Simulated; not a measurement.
# YSb: a hydrostatic pressure series

One table from this session's results is given with a row withheld; the runs are named, their logs left out.

The COD entry's cell or inner coordinates are ideal or old and differ from later refinements, so a difference from it is no clean test against experiment.

Program: an electronic-structure code. Level of theory: DFT r2SCAN, scalar-relativistic, plane waves, PAW. These are calculated values, not measurements.

1 further run of the same task is left out (set aside as unsound or not needed).

### The system as given

Symmetry: Fm-3m, No. 225, cubic system. The conventional cell has a = 6.209 Å, b = 6.209 Å, c = 6.209 Å, α = 90.00°, β = 90.00°, γ = 90.00°. Y (site symmetry m-3m) has 6 Sb at 3.10 Å in its first shell of neighbours. Sb (site symmetry m-3m) has 6 Y at 3.10 Å in its first shell of neighbours.

Coordinates:

```
CELL_PARAMETERS angstrom
0.00000 3.10469 3.10469
3.10469 0.00000 3.10469
3.10469 3.10469 0.00000
ATOMIC_POSITIONS crystal
Y 0.50000 0.50000 0.50000
Sb 0.00000 0.00000 0.00000
```

This cell was relaxed beforehand with the same method: volume 29.93 Å³/atom, gap on the mesh none (metal).

Set-up of the first run:

input.yaml reads:

```yaml
crystal:
  lattice:
    - [0.0, 3.1340662897, 3.1340662897]
    - [3.1340662897, 0.0, 3.1340662897]
    - [3.1340662897, 3.1340662897, 0.0]
  atoms:
    - { symbol: "Y", position: [0.5, 0.5, 0.5] }
    - { symbol: Sb, position: [0.0, 0.0, 0.0] }
basis:
  ecutwfc: 500
kpoints:
  mp_grid: { grid: [12, 12, 12] }
hamiltonian:
  xc: r2scan
scf:
  occupations: { method: gaussian, width: 0.1 }
output:
  forces: true
  stress: true
  eigenvalues: true
relax:
  adjacent_minimum: "off"
  f_tol: 0.008
  max_steps: 50
  cell: { stress_tol: 0.08, p_target: -3.0 }
```

Started as:

```
dft run input.yaml --threads 1 --pin off --max-ram 2560MiB --backend cpu --events-out ev --progress --plain --runs-dir out
```

Steps of the session up to this table: Target pressure -3 GPa; Relaxing at 3 GPa; 8 GPa; Target pressure 15 GPa; Relaxing at 30 GPa; Relaxing at 60 GPa.

One of the session's tables, all rows but one given; the rest of the session is left out.

It belongs to the step «Volume, cell and gap against pressure». Lengths are those of the vectors of the cell that was run:

| P (GPa) | V (Å³/atom) | a (Å) | b (Å) | c (Å) | ΔH (eV/atom) |
| --- | --- | --- | --- | --- | --- |
| -3 | 31.55 | 4.469 | 4.469 | 4.469 | -0.575 |
| 0 | 29.93 | 4.391 | 4.391 | 4.391 | 0.000 |
| 3 | 28.66 | 4.328 | 4.328 | 4.328 | 0.548 |
| 8 | ? | ? | ? | ? | ? |
| 15 | 25.26 | 4.149 | 4.149 | 4.149 | 2.555 |
| 30 | 22.70 | 4.004 | 4.004 | 4.004 | 4.791 |
| 60 | 19.65 | 3.816 | 3.816 | 3.816 | 8.730 |

Q: Estimate the row for P (GPa) = 8 from the others.

Worked estimate for «V (Å³/atom)». A straight line through the neighbours (3, 28.66) and (15, 25.26) gives 28.66 + (25.26 − 28.66) × (8 − 3) / (15 − 3) = 27.24; a parabola fitted to 4 rows on both sides gives 27.12.

The run gave: V (Å³/atom): 27.00; a (Å): 4.242; b (Å): 4.242; c (Å): 4.242; ΔH (eV/atom): 1.415. In «V (Å³/atom)» the line misses by +0.24 and the parabola by +0.12.

ΔH is E + PV over the energy at zero pressure; a, b and c are the vectors of the computed cell. 

Time and hardware: 7 timed runs behind this (inputs of 2 atoms) needed 39 s to 1.7 min of wall time each (median 47 s), on one thread of Arm Neoverse V1 or Intel Xeon at 2.5 GHz (Skylake/Cascade Lake). For example: r2SCAN cell relaxation, 1.7 min. The hosts were shared, so the times are rough. The program was a development build.
